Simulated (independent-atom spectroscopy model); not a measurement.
# X-ray fluorescence of CuRhO₂

Material: CuRhO₂, density 7.033 g/cm³ (from a cell in the Crystallography Open Database). Simulated primary fluorescence of a thick homogeneous sample (Sherman equation, xraylib cascade cross sections); no secondary enhancement or detector response. Only a fixed set of main lines is modelled (Kα, Kβ; from Sc Lℓ, Lη, Lα, Lβ1-4,6,15, Lγ1-3; from Gd Mα and Mβ, which are rough), and Siegbahn partners within 80 eV are merged at their weighted mean. Lines under 1 keV or 0.3 % are left out.

Conditions: 22.163 keV photons, incidence 45°, take-off 45° from the surface.

| energy (keV) | assignment | relative intensity | depth (μm) |
| --- | --- | --- | --- |
| 2.696 | Rh Lα1,2 | 0.86 | 1.5 |
| 2.834 | Rh Lβ1 | 0.33 | 1.7 |
| 8.041 | Cu Kα1,2 | 100.0 | 7.7 |
| 8.905 | Cu Kβ1,3 | 17.0 | 9.8 |

The depth is the 1/e sampling depth of each line in this geometry.

No peak is listed for O: its lines are not excited, lie outside the range or fall under the cut.
